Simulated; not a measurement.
# IrW: pressure against volume

IrW, Pmma, a = 4.485 Å, b = 2.782 Å, c = 4.855 Å. The structure is a COD entry; whether it is the stable form wasn't checked. The program: PBE, PAW, 420 eV, Γ-centred 10×16×10 mesh on 4 atoms, Gaussian smearing 0.10 eV; no spin polarisation. Shape and atoms are relaxed at each volume; pressure is positive in compression.

| V (Å³/atom) | P (GPa) |
| --- | --- |
| 13.327 | ? |
| 13.781 | 39.06 |
| 14.236 | 23.79 |
| 14.690 | 10.90 |
| 15.144 | 0.01 |
| 15.599 | -9.17 |
| 16.053 | -16.89 |
| 16.659 | -25.25 |

Take V0 = 15.144 Å³/atom, count pressures from its P0 = 0.01 GPa, fit the third-order Birch–Murnaghan form to the other rows, and predict the missing pressure.

With the Eulerian strain f = ½[(V0/V)^(2/3) − 1] and y = (P − P0)/[3f(1 + 2f)^(5/2)], the form is the line y = B0 + 1.5 B0 (B0′ − 4) f. Rows (f, y): 0.03245, 342.8; 0.02104, 339.9; 0.01025, 336.6; -0.00977, 329.0; -0.01906, 325.7; -0.03079, 320.6. Means f = 0.0006867, y = 332.43; Σ(Δf)² = 0.003005, ΣΔfΔy = 1.062; the slope is their ratio. y = 332.2 + 353.6 f GPa, so B0 = 332.2 GPa and B0′ = 4 + 2 × (353.6)/(3 × 332.2) = 4.71. At V = 13.327, f = 0.04447, y = 347.92 and P = 57.45 GPa. The run gave 57.12 GPa, so the fit is 0.33 GPa too high, a small miss on the scale of the series.

Spin–orbit coupling is left out, which can shift energies with elements as heavy as these.

Wall times with 4 atoms in the input, where recorded: PBE fixed-volume relaxation (7 runs), 59 to 88 s each; PBE cell relaxation, 88 s. They ran on one thread of Intel Xeon 6975P-C (Granite Rapids). Each time covers all that its run computed. The hosts were shared, so the times are rough. The program was a development build.
